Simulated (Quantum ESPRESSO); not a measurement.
# BaO (P1) in Quantum ESPRESSO: convergence with k mesh

Aim: find how far k mesh must go before the results for BaO settle, at PBE. This setting moves, with any that are tied to it; all else stays.

All numbers are computed with Quantum ESPRESSO 7.5; they aren't measurements. Logs are shortened: lines on timing, memory, paths and dates and some standing lists are left out, and cuts for length are marked.

## 1. The cell of the first run

The typed cell holds 2 atoms: a = 3.889 Å, b = 3.889 Å, c = 3.889 Å, α = 60.00°, β = 60.00°, γ = 60.00°.

The cell isn't the ideal one: atoms moved at random, drawn with an rms of 0.15 Å.

## 2. With k mesh 1 × 1 × 1

Input file pw.in:

```
&CONTROL
  calculation = 'scf'
  prefix = 'pwscf'
  outdir = './tmp'
  pseudo_dir = './pseudo'
  tprnfor = .true.
  tstress = .true.
  disk_io = 'nowf'
/
&SYSTEM
  ibrav = 0
  nat = 2
  ntyp = 2
  ecutwfc = 70
  nbnd = 14
  occupations = 'smearing'
  smearing = 'mv'
  degauss = 0.00367493
/
&ELECTRONS
  conv_thr = 4d-10
  electron_maxstep = 120
  mixing_beta = 0.5
/
ATOMIC_SPECIES
Ba   137.3270 Ba_ONCV_PBE-1.2.upf
O     15.9990 O_ONCV_PBE-1.2.upf
CELL_PARAMETERS angstrom
   0.0000000000    2.7500000000    2.7500000000
   2.7500000000    0.0000000000    2.7500000000
   2.7500000000    2.7500000000    0.0000000000
ATOMIC_POSITIONS crystal
Ba    -0.0146750000    0.0330120000    0.0030560000
O      0.4755980000    0.5002970000    0.5248310000
K_POINTS automatic
1 1 1 0 0 0
```

Potentials or basis: SG15 PBE 1.2.

Started as:

```console
$ OMP_NUM_THREADS=1 pw.x -in pw.in > pw.out
```

pw.out:

```text
This program is part of the open-source Quantum ESPRESSO suite
     for quantum simulation of materials; please cite
         "P. Giannozzi et al., J. Phys.:Condens. Matter 21 395502 (2009);
         "P. Giannozzi et al., J. Phys.:Condens. Matter 29 465901 (2017);
         "P. Giannozzi et al., J. Chem. Phys. 152 154105 (2020);
     in publications or presentations arising from this work. More details at

     G-vector sticks info
     --------------------
     sticks:   dense  smooth     PW     G-vecs:    dense   smooth      PW
     Sum        1039    1039    253                22219    22219    2733

     Using Slab Decomposition

     bravais-lattice index     =            0
     lattice parameter (alat)  =       7.3493  a.u.
     unit-cell volume          =     280.6885 (a.u.)^3
     number of atoms/cell      =            2
     number of atomic types    =            2
     number of electrons       =        16.00
     number of Kohn-Sham states=           14
     kinetic-energy cutoff     =      70.0000  Ry
     charge density cutoff     =     280.0000  Ry
     scf convergence threshold =      4.0E-10
     mixing beta               =       0.5000
     number of iterations used =            8  plain     mixing
     Exchange-correlation= PBE
                           (   1   4   3   4   0   0   0)

     celldm(1)=   7.349310  celldm(2)=   0.000000  celldm(3)=   0.000000
     celldm(4)=   0.000000  celldm(5)=   0.000000  celldm(6)=   0.000000

     crystal axes: (cart. coord. in units of alat)
               a(1) = (   0.000000   0.707107   0.707107 )
               a(2) = (   0.707107   0.000000   0.707107 )
               a(3) = (   0.707107   0.707107   0.000000 )

     reciprocal axes: (cart. coord. in units 2 pi/alat)
               b(1) = ( -0.707107  0.707107  0.707107 )
               b(2) = (  0.707107 -0.707107  0.707107 )
               b(3) = (  0.707107  0.707107 -0.707107 )

     PseudoPot. # 1 for Ba read from file:
     Ba_ONCV_PBE-1.2.upf
     Pseudo is Norm-conserving, Zval = 10.0
     Generated using ONCVPSP code by D. R. Hamann
     Using radial grid of  602 points,  8 beta functions with:
                l(1) =   0
                l(2) =   0
                l(3) =   1
                l(4) =   1
                l(5) =   2
                l(6) =   2
                l(7) =   3
                l(8) =   3

     PseudoPot. # 2 for O  read from file:
     O_ONCV_PBE-1.2.upf
     Pseudo is Norm-conserving, Zval =  6.0
     Generated using ONCVPSP code by D. R. Hamann
     Using radial grid of  602 points,  4 beta functions with:
                l(1) =   0
                l(2) =   0
                l(3) =   1
                l(4) =   1

     atomic species   valence    mass     pseudopotential
     Ba               10.00   137.32700     Ba( 1.00)
     O                 6.00    15.99900     O ( 1.00)

     No symmetry found

   Cartesian axes

     site n.     atom                  positions (alat units)
         1        Ba     tau(   1) = (   0.0255039  -0.0082159   0.0129662  )
         2        O      tau(   2) = (   0.7248750   0.7074101   0.6900620  )

     number of k points=     1  Marzari-Vanderbilt smearing, width (Ry)=  0.0037
                       cart. coord. in units 2pi/alat
        k(    1) = (   0.0000000   0.0000000   0.0000000), wk =   2.0000000

     Dense  grid:    22219 G-vectors     FFT dimensions: (  40,  40,  40)

     Initial potential from superposition of free atoms

     starting charge      15.6072, renormalised to      16.0000
     Starting wfcs are random

     Self-consistent Calculation

     iteration #  1     ecut=    70.00 Ry     beta= 0.50
     Davidson diagonalization with overlap
     ethr =  1.00E-02,  avg # of iterations =  7.0

     total energy              =     -82.94394642 Ry
     estimated scf accuracy    <       0.74546548 Ry

     iteration #  2     ecut=    70.00 Ry     beta= 0.50
     Davidson diagonalization with overlap
     ethr =  4.66E-03,  avg # of iterations =  2.0

     total energy              =     -83.14792039 Ry
     estimated scf accuracy    <       0.15501670 Ry

     iteration #  3     ecut=    70.00 Ry     beta= 0.50
     Davidson diagonalization with overlap
     ethr =  9.69E-04,  avg # of iterations =  2.0

     total energy              =     -83.17604764 Ry
     estimated scf accuracy    <       0.01327567 Ry

     iteration #  4     ecut=    70.00 Ry     beta= 0.50
     Davidson diagonalization with overlap
     ethr =  8.30E-05,  avg # of iterations =  5.0

     total energy              =     -83.18146425 Ry
     estimated scf accuracy    <       0.00123418 Ry

     iteration #  5     ecut=    70.00 Ry     beta= 0.50
     Davidson diagonalization with overlap
     ethr =  7.71E-06,  avg # of iterations = 13.0

     total energy              =     -83.18181249 Ry
     estimated scf accuracy    <       0.00009187 Ry

     iteration #  6     ecut=    70.00 Ry     beta= 0.50
     Davidson diagonalization with overlap
     ethr =  5.74E-07,  avg # of iterations =  4.0

     total energy              =     -83.18184883 Ry
     estimated scf accuracy    <       0.00001155 Ry

     iteration #  7     ecut=    70.00 Ry     beta= 0.50
     Davidson diagonalization with overlap
     ethr =  7.22E-08,  avg # of iterations =  2.0

     total energy              =     -83.18185241 Ry
     estimated scf accuracy    <       0.00000092 Ry

     iteration #  8     ecut=    70.00 Ry     beta= 0.50
     Davidson diagonalization with overlap
     ethr =  5.76E-09,  avg # of iterations =  4.0

     total energy              =     -83.18185303 Ry
     estimated scf accuracy    <       0.00000026 Ry

     iteration #  9     ecut=    70.00 Ry     beta= 0.50
     Davidson diagonalization with overlap
     ethr =  1.64E-09,  avg # of iterations =  2.0

     total energy              =     -83.18185308 Ry
     estimated scf accuracy    <          4.0E-09 Ry

     iteration # 10     ecut=    70.00 Ry     beta= 0.50
     Davidson diagonalization with overlap
     ethr =  2.50E-11,  avg # of iterations =  5.0

     total energy              =     -83.18185309 Ry
     estimated scf accuracy    <          4.8E-09 Ry

     iteration # 11     ecut=    70.00 Ry     beta= 0.50
     Davidson diagonalization with overlap
     ethr =  2.50E-11,  avg # of iterations =  4.0

     total energy              =     -83.18185309 Ry
     estimated scf accuracy    <          7.9E-10 Ry

     iteration # 12     ecut=    70.00 Ry     beta= 0.50
     Davidson diagonalization with overlap
     ethr =  4.94E-12,  avg # of iterations =  4.0

     total energy              =     -83.18185309 Ry
     estimated scf accuracy    <          4.3E-10 Ry

     iteration # 13     ecut=    70.00 Ry     beta= 0.50
     Davidson diagonalization with overlap
     ethr =  2.71E-12,  avg # of iterations =  2.0

     End of self-consistent calculation

          k = 0.0000 0.0000 0.0000 (  2733 PWs)   bands (ev):

   -16.6145  -4.5091  -1.1974  -1.1968  -1.1759   9.7710   9.7789   9.7991
    13.0824  13.8046  13.8470  13.8550  16.1670  16.1952

     the Fermi energy is    12.4690 ev

!    total energy              =     -83.18185309 Ry
     estimated scf accuracy    <          7.7E-12 Ry
     smearing contrib. (-TS)   =      -0.00000000 Ry
     internal energy E=F+TS    =     -83.18185309 Ry

     The total energy is F=E-TS. E is the sum of the following terms:
     one-electron contribution =     -11.53872433 Ry
     hartree contribution      =      15.79417603 Ry
     xc contribution           =     -14.91227269 Ry
     ewald contribution        =     -72.52503210 Ry

     convergence has been achieved in  13 iterations

     Forces acting on atoms (cartesian axes, Ry/au):

     atom    1 type  1   force =     0.02611155   -0.02872504    0.10203453
     atom    2 type  2   force =    -0.02611155    0.02872504   -0.10203453

     Total force =     0.154389     Total SCF correction =     0.000001

     Computing stress (Cartesian axis) and pressure

          total   stress  (Ry/bohr**3)                   (kbar)     P=      309.54
   0.00208558  -0.00001555   0.00005567          306.80       -2.29        8.19
  -0.00001555   0.00208642  -0.00006132           -2.29      306.92       -9.02
   0.00005567  -0.00006132   0.00214063            8.19       -9.02      314.90

=------------------------------------------------------------------------------=
   JOB DONE.
=------------------------------------------------------------------------------=
```

Run time: 1.3 s. Hardware: 1 thread of Arm Neoverse V2, shared host; peak memory 0.05 GiB.

Results:

```yaml
Free_energy: -1131.7468 eV
Largest_force: 2.807 eV/Å
Band_gap_on_the_k_mesh: 3.28 eV, direct
```

## 3. With k mesh 2 × 2 × 2

pw.in, as its differences from that of step 2:

```diff
@@ -35,2 +35,2 @@
 K_POINTS automatic
-1 1 1 0 0 0
+2 2 2 0 0 0
```

Potentials or basis: SG15 PBE 1.2.

Started as:

```console
$ OMP_NUM_THREADS=1 pw.x -in pw.in > pw.out
```

It took 5.8 s on 1 thread of Arm Neoverse V2, shared host; peak memory 0.06 GiB.

What came out:

```
Free energy            : -1137.8857 eV
Largest force          : 0.356 eV/Å
Band gap on the k mesh : 1.91 eV, direct
```

## 4. With k mesh 4 × 4 × 4

pw.in, as its differences from that of step 3:

```diff
@@ -35,2 +35,2 @@
 K_POINTS automatic
-2 2 2 0 0 0
+4 4 4 0 0 0
```

Started as:

```console
$ OMP_NUM_THREADS=1 pw.x -in pw.in > pw.out
```

Wall time 25 s (1 thread of Arm Neoverse V2, shared host); peak memory 0.08 GiB.

Results:

```yaml
Free_energy: -1137.9218 eV
Largest_force: 0.075 eV/Å
Band_gap_on_the_k_mesh: 1.98 eV, direct
```

## 5. With k mesh 5 × 5 × 5

pw.in, as its differences from that of step 4:

```diff
@@ -35,2 +35,2 @@
 K_POINTS automatic
-4 4 4 0 0 0
+5 5 5 0 0 0
```

Started as:

```console
$ OMP_NUM_THREADS=1 pw.x -in pw.in > pw.out
```

Run time: 43 s. Hardware: 1 thread of Arm Neoverse V2, shared host; peak memory 0.09 GiB.

Results:

- Free energy: -1137.9236 eV
- Largest force: 0.081 eV/Å
- Band gap on the k mesh: 2.24 eV, indirect (least direct gap 2.47 eV)

## 6. With k mesh 6 × 6 × 6

pw.in, as its differences from that of step 5:

```diff
@@ -35,2 +35,2 @@
 K_POINTS automatic
-5 5 5 0 0 0
+6 6 6 0 0 0
```

Potentials or basis: SG15 PBE 1.2.

Started as:

```console
$ OMP_NUM_THREADS=1 pw.x -in pw.in > pw.out
```

Wall time 79 s (1 thread of Arm Neoverse V2, shared host); peak memory 0.12 GiB.

Results (log left out):

- Free energy: -1137.9231 eV
- Largest force: 0.082 eV/Å
- Band gap on the k mesh: 1.98 eV, direct

## 7. With k mesh 7 × 7 × 7

pw.in, as its differences from that of step 6:

```diff
@@ -35,2 +35,2 @@
 K_POINTS automatic
-6 6 6 0 0 0
+7 7 7 0 0 0
```

Started as:

```console
$ OMP_NUM_THREADS=1 pw.x -in pw.in > pw.out
```

Wall time 2 min (1 thread of Arm Neoverse V2, shared host); peak memory 0.16 GiB.

Results (log left out):

```
Free energy            : -1137.9233 eV
Largest force          : 0.082 eV/Å
Band gap on the k mesh : 2.12 eV, indirect (least direct gap 2.30 eV)
```

## 8. With k mesh 8 × 8 × 8

pw.in, as its differences from that of step 7:

```diff
@@ -35,2 +35,2 @@
 K_POINTS automatic
-7 7 7 0 0 0
+8 8 8 0 0 0
```

Started as:

```console
$ OMP_NUM_THREADS=1 pw.x -in pw.in > pw.out
```

Run time: 3.3 min. Hardware: 1 thread of Arm Neoverse V2, shared host; peak memory 0.21 GiB.

Results (log left out):

* Free energy: -1137.9231 eV
* Largest force: 0.082 eV/Å
* Band gap on the k mesh: 1.98 eV, direct

## 9. With k mesh 10 × 10 × 10

pw.in, as its differences from that of step 8:

```diff
@@ -35,2 +35,2 @@
 K_POINTS automatic
-8 8 8 0 0 0
+10 10 10 0 0 0
```

Potentials or basis: SG15 PBE 1.2.

Started as:

```console
$ OMP_NUM_THREADS=1 pw.x -in pw.in > pw.out
```

Wall time 5.9 min (1 thread of Arm Neoverse V2, shared host); peak memory 0.36 GiB.

It converged, with:

| Item | Value |
| --- | --- |
| Free energy | -1137.9231 eV |
| Largest force | 0.082 eV/Å |
| Band gap on the k mesh | 1.98 eV, direct |

## 10. With k mesh 11 × 11 × 11

pw.in, as its differences from that of step 9:

```diff
@@ -35,2 +35,2 @@
 K_POINTS automatic
-10 10 10 0 0 0
+11 11 11 0 0 0
```

Started as:

```console
$ OMP_NUM_THREADS=1 pw.x -in pw.in > pw.out
```

Wall time 8.2 min (1 thread of Arm Neoverse V2, shared host); peak memory 0.45 GiB.

Results (log left out):

- Free energy: -1137.9232 eV
- Largest force: 0.082 eV/Å
- Band gap on the k mesh: 2.04 eV, indirect (least direct gap 2.12 eV)

## 11. Result

```
      k mesh  energy less the tightest run, at zero smearing (meV/atom)  largest force (eV/Å)  gap on the mesh (eV)  SCF cycles  CPU time (s)  peak memory (GiB)
   1 × 1 × 1                                                    3088.23                 2.807                 3.283          13           1.3               0.05
   2 × 2 × 2                                                      18.74                 0.356                 1.911          10           5.8               0.06
   4 × 4 × 4                                                       0.71                 0.075                 1.981          11            25               0.08
   5 × 5 × 5                                                      -0.17                 0.081                 2.244          11            43               0.09
   6 × 6 × 6                                                       0.06                 0.082                 1.984          11            79               0.12
   7 × 7 × 7                                                      -0.04                 0.082                 2.118          11           120               0.16
   8 × 8 × 8                                                       0.08                 0.082                 1.984          12           200               0.21
10 × 10 × 10                                                       0.05                 0.082                 1.984          11           360               0.36
11 × 11 × 11                                                       0.00                 0.082                 2.039          12           490               0.45
```

Against the tightest run, the energy stays within 1 meV/atom from 4 × 4 × 4 on; the largest force stays within 0.005 eV/Å from 5 × 5 × 5 on. Not settled before the last step: the gap on the mesh (to 0.01 eV). Meshes of other sizes hit other points, so gaps and Fermi surfaces needn't settle smoothly. The tightest run that finished is the yardstick and may itself not be fully converged.

Caveats: this smearing can shift energies of a crystal with a gap; spin-orbit coupling is left out, which moves the levels of the heavy elements; an odd mesh through Γ misses points on the zone boundary, where band edges often lie.
